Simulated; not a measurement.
Input file:

```yaml
crystal:
  lattice:
    - [3.33185669, 0.0, 0.0]
    - [0.0, 3.33185669, 0.0]
    - [0.0, 0.0, 3.33185669]
  atoms:
    - { symbol: Sc, position: [0.5, 0.5, 0.5] }
    - { symbol: Ru, position: [0.0, 0.0, 0.0] }
basis:
  ecutwfc: 500
kpoints:
  mp_grid: { grid: [14, 14, 14] }
hamiltonian:
  xc: r2scan
scf:
  occupations: { method: gaussian, width: 0.1 }
output:
  forces: true
  stress: true
  eigenvalues: true
```

It can be run as
```bash
dft run input.yaml --threads 1 --pin off --backend cpu --events-out ev --progress --plain --runs-dir out  # memory cap (--max-ram) not shown
```

Theory: DFT r2SCAN, scalar-relativistic, plane waves, PAW.

Part of what the program printed, abridged (iterations and final results):

```
SCF iter   1: F=—  HF=-8032.198844 eV  |F-HF|=—  |Δ(HF+E_count)|=         —  Δρ=1.93e-2  dr2=2.07e-1  dr2_τ=2.70e-2  ethr=1.77e-3  ⟨swp⟩=4.2  Hψ=8549  notcnv=0
SCF iter   2: F=—  HF=-8032.211584 eV  |F-HF|=—  |Δ(HF+E_count)|=   1.27e-2  Δρ=9.99e-3  dr2=2.82e-2  dr2_τ=1.14e-2  ethr=7.67e-4  ⟨swp⟩=2.0  Hψ=3616  notcnv=0  defer=34
SCF iter   3: F=—  HF=-8032.211704 eV  |F-HF|=—  |Δ(HF+E_count)|=   1.19e-4  Δρ=4.56e-3  dr2=7.16e-3  dr2_τ=4.66e-4  ethr=1.05e-4  ⟨swp⟩=2.0  Hψ=2887  notcnv=0  defer=34
SCF iter   4: F=—  HF=-8032.211756 eV  |F-HF|=—  |Δ(HF+E_count)|=   5.29e-5  Δρ=1.89e-3  dr2=5.43e-4  dr2_τ=1.15e-4  ethr=2.65e-5  ⟨swp⟩=1.9  Hψ=2295  notcnv=0  defer=34
SCF iter   5: F=—  HF=-8032.211918 eV  |F-HF|=—  |Δ(HF+E_count)|=   1.62e-4  Δρ=6.86e-4  dr2=5.59e-5  dr2_τ=2.12e-6  ethr=2.01e-6  ⟨swp⟩=2.3  Hψ=3695  notcnv=0  defer=34
SCF iter   6: F=—  HF=-8032.211948 eV  |F-HF|=—  |Δ(HF+E_count)|=   3.01e-5  Δρ=1.60e-4  dr2=5.08e-6  dr2_τ=2.46e-7  ethr=2.07e-7  ⟨swp⟩=2.6  Hψ=3790  notcnv=0  defer=34
SCF iter   7: F=-8032.211949 eV  HF=-8032.211949 eV  |F-HF|=8.04e-9  |Δ(HF+E_count)|=   1.01e-6  Δρ=1.72e-5  dr2=4.74e-8  dr2_τ=6.36e-10  ethr=3.70e-10  ⟨swp⟩=4.0  Hψ=9933  notcnv=0
SCF 1 converged in 7 iterations: F = -8032.211949 eV  dr2 = 4.74e-8
SCF converged after 7 iterations
Free energy (F): -8032.211949 eV
Harris-Foulkes:  -8032.211949 eV  (|F-HF|=8.04e-9)
Internal energy: -8032.202624 eV  (E = F + TS)
E sigma→0 (E₀):  -8032.207287 eV
Entropy (-TS):   -0.009325 eV (-4.663 meV/atom)
Fermi energy:    13.955406 eV
--- Per-component energies (eV) ---
  E_band       = -317.252032
  E_kinetic    = 775.128350
  E_local      = -2379.515851  (includes V_loc(G=0)·N_el)
  E_nonlocal   = 425.300159
  E_hartree    = 796.083273
  E_xc         = -283.660049
  E_vxc        = -407.645013  (∫ρ·V_xc dr)
  E_paw        = -4443.570852  (= ΣΔE_a)
  E_vpaw       = -351.060622  (= ΣTr[D̂ρ^β])
  E_aug_tail   = 0.000109  (compensation charges beyond the density's cutoff)
  E_vtau       = 28.365191  (kinetic-family band-sum trace: ∫τ·v_τ [+ j·A + Jᵃ·Aᵃ] dr)
  E_ewald      = -2921.418314
  E_core_change = -0.549447  (= ΣΔE_core)
  E_smearing   = -0.009325  (= −TS)
--- Forces (eV/Å), atoms counted from 1 ---
  atom   1  Sc     0.00000000     0.00000000     0.00000000
  atom   2  Ru     0.00000000     0.00000000     0.00000000
--- Stress (GPa, compression-positive) ---
      -14.763075       0.000000       0.000000
        0.000000     -14.763075       0.000000
        0.000000       0.000000     -14.763075
  P = ⅓ Tr σ = -14.7631 GPa (-147.631 kbar)
--- Band table (eV; the first three rows and the last of 120) ---
  k-point 0: bands = ["-59.5686", "-36.8976", "-28.7835", "-28.7835", "-28.7835", "-14.4433", "-14.4433", "-14.4433", "8.1635", "11.0870", "11.0870", "13.6684", "13.6684", "13.6684", "17.0703", "17.0703", "18.7811", "18.7811"]
  k-point 1: bands = ["-59.5684", "-36.8969", "-28.7865", "-28.7831", "-28.7831", "-14.4533", "-14.4429", "-14.4429", "8.2551", "11.1277", "11.1425", "13.6472", "13.6472", "13.6894", "16.9932", "17.0924", "18.5983", "18.5983"]
  k-point 2: bands = ["-59.5679", "-36.8951", "-28.7949", "-28.7822", "-28.7822", "-14.4812", "-14.4419", "-14.4419", "8.5241", "11.2470", "11.2993", "13.5887", "13.5887", "13.7498", "16.7727", "17.1432", "18.1704", "18.1704"]
  k-point 119: bands = ["-59.5572", "-36.8500", "-28.8364", "-28.8364", "-28.8364", "-14.5981", "-14.5981", "-14.5981", "11.9498", "11.9498", "11.9498", "14.1447", "14.1447", "14.1447", "15.2221", "15.2221", "18.9279", "18.9279"]
```

The run converged.

Run time: the r2SCAN single point behind this (2 atoms in its input) took 12 s (wall time) on one thread (processor not recorded). The program was a development build.
